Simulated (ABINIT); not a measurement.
Crystal: Li2S.

```
S Li
1.0
     0.00000    2.84450    2.84450
     2.84450    0.00000    2.84450
     2.84450    2.84450    0.00000
S Li
1 2
Direct
  0.00000 0.00000 0.00000
  0.75000 0.75000 0.75000
  0.25000 0.25000 0.25000
```

```yaml
Program: ABINIT 10.8.3 (patched build)
Task: single point
Functional: PBE
Potentials_or_basis: JTH PAW PBE v2.0
Cutoff: 544 eV
k_mesh: 8 × 8 × 8
Occupations: fermi-dirac, width 0.05 eV
Spin: no spin polarisation
```

On this cell: pressure 0.0 GPa; largest force zero by symmetry; band gap on the k mesh 3.38 eV, indirect (least direct gap 4.28 eV).

The same run follows on a disturbed copy (atoms moved at random, drawn with an rms of 0.05 Å):

```
CELL_PARAMETERS angstrom
0.00000 2.84450 2.84450
2.84450 0.00000 2.84450
2.84450 2.84450 0.00000
ATOMIC_POSITIONS crystal
S 0.00031 0.99598 0.01572
Li 0.73735 0.74867 0.74925
Li 0.24848 0.25826 0.24479
```

**Question.** What does the disturbed cell give?

**Answer.** The energy moves by +5.0 meV/atom; pressure 0.2 GPa; largest force 0.287 eV/Å; band gap on the k mesh 3.33 eV, indirect (least direct gap 4.22 eV).

Forces on the atoms (eV/Å):
```
S   -0.098 -0.269  0.012
Li   0.074  0.168  0.086
Li   0.024  0.102 -0.098
```

Stress tensor (GPa, compression positive):
```
 0.17 -0.13 -0.07
-0.13  0.10 -0.06
-0.07 -0.06  0.23
```

A k mesh can miss the band edges.

Timing: of two timed runs behind this (PBE single point; inputs of 3 atoms), the shorter needed 14 s of wall time and the longer 1.7 min, on one thread of Arm Neoverse V1. Launch command: `abinit run.abi > log 2>&1`. The hosts were shared with other jobs, which can slow a run.
